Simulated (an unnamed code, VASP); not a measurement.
TlCl in VASP and in the unnamed code

```xyz
2
Lattice="3.9960 -0.1175 0.0000 -0.1175 3.9960 0.0000 0.0000 0.0000 3.9177" Properties=species:S:1:pos:R:3 pbc="T T T"
Tl    0.0000    0.0000    0.0000
Cl    1.9393    1.9393    1.9588
```

Change from the starting cell: engineering shear strain xy -0.0600, equal normal strain along x and y +0.0200.

Alike in both runs: task single point; functional PBE; dispersion D3(BJ); k mesh 8 × 8 × 8; occupations gaussian, width 0.05 eV; no spin polarisation.

|  | VASP | unnamed code |
| --- | --- | --- |
| version | VASP 6.6.1 | unnamed code |
| potentials or method | VASP PAW PBE potentials, release 64 (Tl_d, Cl) | scalar-relativistic, plane waves, PAW |
| plane-wave cutoff (eV) | 520 | 420 |
| valence electrons in the cell | 20 | 20 |

|  | VASP | unnamed code | unnamed code less VASP |
| --- | --- | --- | --- |
| gap on the k mesh at the Fermi level (eV) | 2.21 | 2.21 | -0.006 |
| least direct gap on the mesh (eV) | 2.26 | 2.25 | -0.006 |
| pressure (GPa) | -1.7 | -1.6 | +0.07 |
| largest component of the traceless stress (GPa) | 0.38 | 0.38 | -0.001 |

The unnamed code warned: «dispersion_switch_in_reach».

Caveats: spin-orbit coupling is left out, which as a rule narrows the gap of such compounds by several tenths of an eV. A k mesh can miss the band edges.

Cost of the runs:

- unnamed code: 1.5 s of wall time on 1 thread of an AMD EPYC 9R45 (Zen 5), started by `dft run input.yaml --threads 1 --pin off --max-ram 2048MiB --backend cpu --events-out ev --progress --plain --runs-dir out`.

Each time is that of a single run on a shared host, so it is rough. A time includes anything else that the run computed. The unnamed code was a development build. These times show the scale of the cost.
